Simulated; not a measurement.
TaP, DFT, PBEsol, all-electron LAPW, scalar-relativistic, run on 1 thread of Arm Neoverse V2 on a shared host.

The geometry is COD entry 9008974, unchecked; take it as a test cell. The listed cell was then made from it by scaling, straining or moving an atom.

Command: `dft run input.yaml --threads 1 --pin off --max-ram 4096MiB --backend cpu --events-out ev --progress --plain --runs-dir out`

```yaml
crystal:
  lattice:
    - [-1.6869104074, 1.6869104074, 5.7699428048]
    - [1.6869104074, -1.6869104074, 5.7699428048]
    - [1.6869104074, 1.6869104074, -5.7699428048]
  atoms:
    - { symbol: Ta, position: [0.0, 0.0, 0.0] }
    - { symbol: Ta, position: [0.75, 0.25, 0.5] }
    - { symbol: P, position: [0.5, 0.5, 0.0] }
    - { symbol: P, position: [0.25, 0.75, 0.5] }
kpoints:
  mp_grid: { grid: [17, 17, 17] }
  band_path:
    path:
      - [0.0, 0.0, 0.0]
      - [0.0, 0.0, 0.5]
      - [0.25, 0.25, 0.25]
      - [0.0, 0.5, 0.0]
      - [0.0, 0.0, 0.0]
      - [0.5, 0.5, -0.5]
      - [0.2713688439, 0.7286311561, -0.2713688439]
      - [-0.2713688439, 0.2713688439, 0.2713688439]
      - [0.0, 0.0, 0.0]
    npoints: 5
scf:
  occupations: { method: fermi_dirac, width: 0.05 }
hamiltonian:
  xc: pbesol
  pseudopotentials: { kind: all_electron, lapw: { basis_error: 0.001 } }
output:
  forces: true
  stress: true
  eigenvalues: true
```

(1) How large is the problem that the program sets up?

(2) About how long does it take, and how much memory does it use?

## Answers

(1) 405 irreducible k-points, 765 plane waves at Γ, 68 bands.

(2) 9.5 min of wall time for 9 SCF iterations, with a peak of 3.4 GiB. Times on shared machines scatter by tens of per cent.
